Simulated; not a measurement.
# One atom moved over a plane in YRh

Computed with DFT r2SCAN, scalar-relativistic, plane waves, PAW. The runs took a 500 eV cutoff, a Γ-centred 14×14×14 mesh and Gaussian smearing (0.15 eV). No spin polarisation. Energies are free energies at this smearing, counted from the undisturbed cell; pressure is positive in compression.

Reference structure (as given, not relaxed at this level; it stands at 1.0 GPa, and it needn't be the usual structure):

```
Y Rh
1.0
     3.40700    0.00000    0.00000
     0.00000    3.40700    0.00000
     0.00000    0.00000    3.40700
Y Rh
1 1
Direct
  0.50000 0.50000 0.50000
  0.00000 0.00000 0.00000
```

Atom 1 (Y) is moved by p along (0.707, 0.707, 0.000) and q along (0.000, 0.000, 1.000) (Å), all else fixed. Points are written (p, q).

Energy above the undisturbed cell in eV/cell (a dash: not computed):

```
 p \ q  -0.200  -0.100  0.000  0.100  0.200
-0.200    0.16    0.10   0.08   0.10   0.16
-0.100    0.10    0.04   0.02   0.04   0.10
 0.000    0.08    0.02   0.00   0.02   0.08
 0.100    0.10    0.04   0.02   0.04   0.10
 0.200    0.16    0.10   0.08   0.10   0.16
```

Pressure in GPa:

```
 p \ q  -0.200  -0.100  0.000  0.100  0.200
-0.200     3.2     2.4    2.1    2.4    3.2
-0.100     2.3     1.5    1.2    1.5    2.3
 0.000     2.0     1.2    1.0    1.2    2.0
 0.100     2.3     1.5    1.2    1.5    2.3
 0.200     3.2     2.4    2.1    2.4    3.2
```

Timing: 9 of the runs behind this (r2SCAN single point; inputs of 2 atoms) took 15 s to 3.4 min of wall time each (median 89 s), on one thread of Arm Neoverse V1. Launch command: `dft run input.yaml --threads 1 --pin off --max-ram 2560MiB --backend cpu --events-out ev --progress --plain --runs-dir out`. The hosts were shared, so the times are rough. The program was a development build.
